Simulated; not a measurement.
# BaMoO3: varying the input, part 2 of 2

Aim: change settings of a sound input for BaMoO3 at random, sound and unsound, see how each run ends, and step back from each failure until it runs.

DFT PBE, scalar-relativistic, plane waves, PAW for the reference; the trials change it, as their inputs show.

These settings were drawn at random to show what each does; none of the numbers is a converged property of the crystal.

The input of step 2, to which the differences refer:

```yaml
crystal:
  lattice:
    - [4.04839936, 0.0, 0.0]
    - [0.0, 4.04839936, 0.0]
    - [0.0, 0.0, 4.04839936]
  atoms:
    - { symbol: Ba, position: [0.5, 0.5, 0.5] }
    - { symbol: Mo, position: [0.0, 0.0, 0.0], spin: 1.0 }
    - { symbol: O, position: [0.0, 0.5, 0.0] }
    - { symbol: O, position: [0.0, 0.0, 0.5] }
    - { symbol: O, position: [0.5, 0.0, 0.0] }
basis:
  ecutwfc: 420
kpoints:
  mp_grid: { grid: [4, 4, 4] }
hamiltonian:
  xc: pbe
scf:
  occupations: { method: gaussian, width: 0.1 }
  lower_state_search: "off"
output:
  forces: true
  stress: true
  eigenvalues: true
  populations: true
magnetization:
  spin_polarized: true
```

### Step 6. Trial 4

The input, input.yaml:

```yaml
crystal:
  lattice:
    - [4.04839936, 0.0, 0.0]
    - [0.0, 4.04839936, 0.0]
    - [0.0, 0.0, 4.04839936]
  atoms:
    - { symbol: Ba, position: [0.5, 0.5, 0.5] }
    - { symbol: Mo, position: [0.0, 0.0, 0.0] }
    - { symbol: O, position: [0.0, 0.5, 0.0] }
    - { symbol: O, position: [0.0, 0.0, 0.5] }
    - { symbol: O, position: [0.5, 0.0, 0.0] }
basis:
  ecutwfc: "15 Ry"
kpoints:
  mp_grid: { grid: [4, 4, 4] }
hamiltonian:
  xc: pbe
scf:
  occupations: { method: gaussian, width: 0.1 }
output:
  forces: true
  stress: true
  eigenvalues: true
  populations: true
```

On the command line:

```
$ dft run input.yaml --threads 1 --pin off --max-ram 1331MiB --backend cpu --events-out ev --progress --plain --runs-dir out
```

The program printed, shortened:

```text
Warning: basis.ecutwfc = 204.08539684490998 eV is below the records' recommended 420 eV, and the density's cutoff is lower with it unless basis.ecutrho_ratio is high enough to keep the records' density cutoff: compare with a run at a higher cutoff
Warning: RAYON_NUM_THREADS=1 ignored (pool sized by the plan → 1); use --threads N
[...]
Pseudopotentials: kind: paw
Pseudopotential: Ba, paw, valence charge 10, recommended cutoff 420 eV (normal), Ba.paw
Pseudopotential: Mo, paw, valence charge 14, recommended cutoff 420 eV (normal), Mo.paw
Pseudopotential: O, paw, valence charge 6, recommended cutoff 420 eV (normal), O.paw
Functional definition: PBE
[...]
Crystal: 5 atoms, lattice volume = 66.351 Å³
Basis set: ecut = 204.08539684490998 eV, 461 PW (Γ), exchange–correlation on 40×40×40 points (8 copies of the dense FFT grid, shifted against one another)
Bands: 26, of which v1, the nominal top of the filled ones, is band 21 counted from 1 (20 counted from 0)
Symmetry: 48 space group operations
[...]
SCF converged after 8 iterations
Free energy (F): -12592.421976 eV
[...]
E sigma→0 (E₀):  -12592.417087 eV
Entropy (-TS):   -0.009778 eV (-1.956 meV/atom)
Fermi energy:    14.246475 eV
[...]
--- Forces (eV/Å), atoms counted from 1 ---
  atom   1  Ba     0.00000000    -0.00000000     0.00000000
  atom   2  Mo    -0.00000000     0.00000000    -0.00000000
  atom   3  O      0.00000000     0.00000000     0.00000000
  atom   4  O      0.00000000     0.00000000     0.00000000
  atom   5  O     -0.00000000    -0.00000000    -0.00000000
[...]
--- Stress (GPa, compression-positive) ---
        7.061569       0.000000       0.000000
        0.000000       7.061569       0.000000
        0.000000       0.000000       7.061569
  P = ⅓ Tr σ = 7.0616 GPa (70.616 kbar)
--- Band table (eV; the first three rows and the last of 10) ---
[... band rows left out ...]
[...]
--- Löwdin populations: 5 sites ---
  site symbol       q [e]
     0     Ba      8.1788
     1     Mo     12.9527
     2      O      6.8512
     3      O      6.8512
     4      O      6.8512
  spilling = 0.007501 (of n_electrons = 42.000000)
```

Wall time 2.2 s (1 thread of an x86-64 CPU, shared host); peak memory 0.31 GiB.

The run converges in 8 SCF iterations on 10 irreducible k-points: energy 3.97 eV per atom above the reference, pressure 7.06 GPa, no gap on the mesh. It warns that the cutoff lies under the recommended one.

### Step 7. Trial 5

The input, input.yaml:

```yaml
crystal:
  lattice:
    - [4.04839936, 0.0, 0.0]
    - [0.0, 4.04839936, 0.0]
    - [0.0, 0.0, 4.04839936]
  atoms:
    - { symbol: Ba, position: [0.5, 0.5, 0.5] }
    - { symbol: Mo, position: [0.0, 0.0, 0.0] }
    - { symbol: O, position: [0.0, 0.5, 0.0] }
    - { symbol: O, position: [0.0, 0.0, 0.5] }
    - { symbol: O, position: [0.5, 0.0, 0.0] }
basis:
  ecutwfc: 420
kpoints:
  mp_grid: { grid: [4, 4, 4] }
hamiltonian:
  xc: pbe
scf:
  occupations: { method: cold, width: 0.01 }
  max_iter: 20
output:
  forces: true
  stress: true
  eigenvalues: true
```

On the command line:

```
$ dft run input.yaml --threads 1 --pin off --max-ram 1331MiB --backend cpu --events-out ev --progress --plain --runs-dir out
```

The program printed, shortened:

```text
[...]
SCF converged after 5 iterations
Stability not checked: this state was not tested for a lower state beside it, because cold or Methfessel-Paxton smearing, or corrected tetrahedra, fill the levels in a way that the test cannot read (fill_not_monotonic; see scf.lower_state_search)
Free energy (F): -12612.284206 eV
[...]
E sigma→0 (E₀):  -12612.283997 eV
Entropy (-TS):   -0.000629 eV (-0.126 meV/atom)
Fermi energy:    14.208817 eV
[...]
--- Forces (eV/Å), atoms counted from 1 ---
  atom   1  Ba    -0.00000000    -0.00000000    -0.00000000
  atom   2  Mo    -0.00000000     0.00000000     0.00000000
  atom   3  O      0.00000000     0.00000000     0.00000000
  atom   4  O      0.00000000    -0.00000000    -0.00000000
  atom   5  O      0.00000000    -0.00000000     0.00000000
[...]
--- Stress (GPa, compression-positive) ---
        1.756136      -0.000000       0.000000
        0.000000       1.756136       0.000000
        0.000000       0.000000       1.756136
  P = ⅓ Tr σ = 1.7561 GPa (17.561 kbar)
--- Band table (eV; the first three rows and the last of 10) ---
  k-point 0: bands = ["-48.5163", "-22.6310", "-22.6310", "-22.6310", "-13.5318", "-5.8061", "-5.3729", "-5.3729", "1.2820", "1.2820", "1.2820", "9.0047", "9.0047", "9.0047", "9.8984", "9.8984", "9.8984", "10.7365", "10.7365", "10.7365", "12.3447", "12.3447", "12.3447", "15.7441", [...]
[...]
```

Wall time 2.8 s (1 thread of an x86-64 CPU, shared host); peak memory 0.34 GiB.

The run converges in 5 SCF iterations on 10 irreducible k-points: energy 0.82 meV per atom above the reference, pressure 1.76 GPa, no gap on the mesh.

### Step 8. Trial 6

The input, input.yaml:

```yaml
crystal:
  lattice:
    - [4.04839936, 0.0, 0.0]
    - [0.0, 4.04839936, 0.0]
    - [0.0, 0.0, 4.04839936]
  atoms:
    - { symbol: Ba, position: [0.5, 0.5, 0.5] }
    - { symbol: Mo, position: [0.0, 0.0, 0.0] }
    - { symbol: O, position: [0.0, 0.5, 0.0] }
    - { symbol: O, position: [0.0, 0.0, 0.5] }
    - { symbol: O, position: [0.5, 0.0, 0.0] }
basis:
  ecutwfc: 420
kpoints:
  mp_grid: { grid: [2, 2, 2] }
hamiltonian:
  xc: pbe
scf:
  occupations: { method: gaussian, width: 0.1 }
  mixing: { ndim: 2 }
  max_iter: 60
output:
  forces: true
  stress: true
  eigenvalues: true
```

On the command line:

```
$ dft run input.yaml --threads 1 --pin off --max-ram 1331MiB --backend cpu --events-out ev --progress --plain --runs-dir out
```

The program printed, shortened:

```text
[...]
SCF converged after 6 iterations
Free energy (F): -12612.278583 eV
[...]
E sigma→0 (E₀):  -12612.252894 eV
Entropy (-TS):   -0.051379 eV (-10.276 meV/atom)
Fermi energy:    14.679974 eV
[...]
--- Forces (eV/Å), atoms counted from 1 ---
  atom   1  Ba    -0.00000000    -0.00000000     0.00000000
  atom   2  Mo    -0.00000000    -0.00000000    -0.00000000
  atom   3  O     -0.00000000    -0.00000000     0.00000000
  atom   4  O     -0.00000000     0.00000000     0.00000000
  atom   5  O     -0.00000000    -0.00000000    -0.00000000
[...]
--- Stress (GPa, compression-positive) ---
        1.451415       0.000000       0.000000
       -0.000000       1.451415       0.000000
        0.000000       0.000000       1.451415
  P = ⅓ Tr σ = 1.4514 GPa (14.514 kbar)
--- Band table (eV) ---
  k-point 0: bands = ["-48.7026", "-22.7969", "-22.7969", "-22.7969", "-13.5239", "-5.7647", "-5.3282", "-5.3282", "1.2894", "1.2894", "1.2894", "9.0426", "9.0426", "9.0426", "9.9315", "9.9315", "9.9315", "10.7867", "10.7867", "10.7867", "12.2491", "12.2491", "12.2491", "15.6351", [...]
[...]
```

It took 2.1 s on 1 thread of an x86-64 CPU, shared host; peak memory 0.32 GiB.

The run converges in 6 SCF iterations on 4 irreducible k-points: energy 7.04 meV per atom above the reference, pressure 1.45 GPa, no gap on the mesh.

### Step 9. Trial 7

The input, input.yaml:

```yaml
crystal:
  lattice:
    - [4.04839936, 0.0, 0.0]
    - [0.0, 4.04839936, 0.0]
    - [0.0, 0.0, 4.04839936]
  atoms:
    - { symbol: Ba, position: [0.5, 0.5, 0.5] }
    - { symbol: Mo, position: [0.0, 0.0, 0.0] }
    - { symbol: O, position: [0.0, 0.5, 0.0] }
    - { symbol: O, position: [0.0, 0.0, 0.5] }
    - { symbol: O, position: [0.5, 0.0, 0.0] }
total_charge: 0.1
basis:
  ecutwfc: 420
  ecutrho_ratio: 0
kpoints:
  mp_grid: { grid: [2, 2, 2] }
hamiltonian:
  xc: pbe
scf:
  occupations: { method: gaussian, width: 0.71 }
  max_iter: 91
output:
  forces: true
  stress: true
  eigenvalues: true
```

On the command line:

```
$ dft run input.yaml --threads 1 --pin off --max-ram 1331MiB --backend cpu --events-out ev --progress --plain --runs-dir out
```

The program printed:

```text
Error: invalid value for `basis.ecutrho_ratio`: must be in [1, 1024]; got 0
```

It took 0.23 s on 1 thread, shared host; peak memory 0.08 GiB.

The program refuses the input.

### Step 10. Trial 7, with the density cutoff set back

input.yaml, as its differences from that of step 9:

```diff
@@ -14,3 +14,2 @@
   ecutwfc: 420
-  ecutrho_ratio: 0
 kpoints:
```

On the command line:

```
$ dft run input.yaml --threads 1 --pin off --max-ram 1331MiB --backend cpu --events-out ev --progress --plain --runs-dir out
```

The program printed, shortened:

```text
[...]
SCF converged after 6 iterations
Free energy (F): -12614.019562 eV
[...]
E sigma→0 (E₀):  -12613.853695 eV
Entropy (-TS):   -0.331735 eV (-66.347 meV/atom)
Fermi energy:    14.084859 eV
[...]
--- Forces (eV/Å), atoms counted from 1 ---
  atom   1  Ba    -0.00000000     0.00000000     0.00000000
  atom   2  Mo     0.00000000    -0.00000000    -0.00000000
  atom   3  O      0.00000000    -0.00000000     0.00000000
  atom   4  O      0.00000000     0.00000000     0.00000000
  atom   5  O      0.00000000     0.00000000     0.00000000
[...]
--- Stress (GPa, compression-positive) ---
        1.876119       0.000000       0.000000
        0.000000       1.876119       0.000000
        0.000000       0.000000       1.876119
  P = ⅓ Tr σ = 1.8761 GPa (18.761 kbar)
--- Band table (eV) ---
  k-point 0: bands = ["-48.8770", "-22.9603", "-22.9603", "-22.9603", "-13.4476", "-5.8000", "-5.3710", "-5.3710", "1.3604", "1.3604", "1.3604", "9.0061", "9.0061", "9.0061", "9.9044", "9.9044", "9.9044", "10.7475", "10.7475", "10.7475", "12.1517", "12.1517", "12.1517", "15.5055", [...]
[...]
```

Wall time 2.5 s (1 thread of an x86-64 CPU, shared host); peak memory 0.33 GiB.

The run converges in 6 SCF iterations on 4 irreducible k-points: pressure 1.88 GPa (with the neutralising background of the charged cell), no gap on the mesh.

### Step 11. Results

This closing draws on all 2 parts.

```
trial                                                                                        keys drawn  first outcome            set back  last run, energy against the reference (per atom)  its CPU time
    1                                                                                     the structure      converged                none                                           51.5 meV         2.8 s
    2  the band count, the structure, the wavefunction cutoff, the k-points, the solver, the functional      converged                none                                                n/a         5.1 s
    3                                                                                    the SCF limits      converged                none                                           0.00 meV           3 s
    4                                                        the wavefunction cutoff, the outputs asked      converged                none                                            3.97 eV         2.1 s
    5                                                                   the SCF limits, the occupations      converged                none                                           0.82 meV         2.7 s
    6                                                                          the k-points, the mixing      converged                none                                           7.04 meV           2 s
    7                                     the charge, the k-points, the occupations, the density cutoff        refused  the density cutoff                                                n/a         2.5 s
```

Of the 7 drawn inputs in this table 6 converged at once. Energies (at zero smearing) are compared only where functional, U, dispersion, potentials, charge, fields and number of atoms are the reference's. Settings here are deliberately varied, not converged.
